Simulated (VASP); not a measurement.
Cd2SnO4:

```
Cd Sn O
1.0
     0.00000    4.66591    4.66591
     4.66591    0.00000    4.66591
     4.66591    4.66591    0.00000
Cd Sn O
4 2 8
Direct
  0.62500 0.12500 0.12500
  0.12500 0.62500 0.12500
  0.12500 0.12500 0.62500
  0.12500 0.12500 0.12500
  0.50000 0.50000 0.50000
  0.75000 0.75000 0.75000
  0.87254 0.37582 0.37582
  0.37582 0.87254 0.37582
  0.37582 0.37582 0.87254
  0.37582 0.37582 0.37582
  0.37746 0.87418 0.87418
  0.87418 0.37746 0.87418
  0.87418 0.87418 0.37746
  0.87418 0.87418 0.87418
```

The cell comes from a database or a generator and needn't be the stable form of this composition.

Base run:

```yaml
Program: VASP 6.6.1
Functional: PBE
Potentials_or_basis: VASP PAW PBE potentials, release 64 (Cd, Sn_d, O)
Cutoff: 520 eV
k_mesh: 5 × 5 × 5
Occupations: fermi-dirac, width 0.02 eV
Spin: no spin polarisation
```

Its results: band gap on the k mesh 0.10 eV, direct; pressure 0.0 GPa; largest force 0.017 eV/Å.

Problem. The run is repeated on the same cell with these changes: functional from PBE to r2SCAN. What comes out?

Solution. Band gap on the k mesh 0.62 eV, direct; pressure -5.0 GPa; largest force 0.177 eV/Å.

r2SCAN gives the wider gap, since meta-GGAs in the generalised Kohn-Sham scheme recover part of the derivative discontinuity.

Caveats: spin-orbit coupling is left out, which moves the levels of the heavy elements; the PAW data sets were made with another functional, which shifts forces and pressure a little (some runs).

Run times: of two timed runs behind this (inputs of 14 atoms), the shorter needed 7.2 min of wall time and the longer 32 min, on one MPI rank of Intel Xeon Platinum 8375C (Ice Lake). Launch command: `mpirun -np 1 vasp_std > vasp.out`. The hosts were shared with other jobs.
